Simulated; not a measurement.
## Band structure of CaMg2As2

```
Ca Mg As
1.0
     4.34000    0.00000    0.00000
    -2.17000    3.75855    0.00000
     0.00000    0.00000    7.13000
Ca Mg As
1 2 2
Direct
  0.00000 0.00000 0.00000
  0.33333 0.66667 0.63420
  0.66667 0.33333 0.36580
  0.33333 0.66667 0.25070
  0.66667 0.33333 0.74930
```

Atoms are numbered in the order listed.

The cell is COD entry 7221199, as deposited and not checked against the literature; nothing was relaxed.

Method: DFT, PBE, all-electron LAPW, scalar-relativistic.

Sampling and basis: a Γ-centred 7×7×4 k mesh, Fermi–Dirac smearing of 0.08 eV, basis error target 0.5 meV/atom, no spin polarisation.

Points in fractions of the reciprocal vectors of this cell: Γ (0, 0, 0), M (0.5, 0, 0), K (0.333, 0.333, 0), A (0, 0, 0.5), L (0.5, 0, 0.5), H (0.333, 0.333, 0.5). The path joins them by straight lines in the order Γ–M–K–Γ–A–L–H–A–L; legs that retrace an earlier one aren't tabulated. Energies are in eV from the top of the valence band.

(1) Is there a gap, and where are the band edges?

(2) List the levels between -5 and 4.5 eV at the symmetry points.

## Answers

(1) 1.28 eV, indirect from Γ to M (0.5, 0, 0).

(2) 
Γ: -4.10, -1.07 (×2), -0.12 (×2), 0.00, 1.67, 2.20, 2.87, 3.15 (×2), 3.77 (×2)
M: -4.02, -3.27, -2.33, -1.67, -1.60, -1.07, 1.28, 3.20, 3.23
K: -3.31 (×2), -3.29, -1.85 (×2), -1.84, 2.51, 3.80 (×2), 3.86 (×2), 4.16
A: -2.91, -2.25, -0.78 (×2), -0.54 (×2), 2.22, 2.67, 2.97 (×2)
L: -4.00, -3.94, -1.69, -1.67, -0.97, -0.95, 1.70, 1.93, 2.88, 3.50, 3.97
H: -3.62 (×2), -2.84, -2.55, -1.16 (×2), 2.56 (×2), 3.79, 3.88

Time and hardware: the run behind this (5 atoms in its input) needed 34 s (wall time) on 2 threads (processor not recorded). The program was a development build.
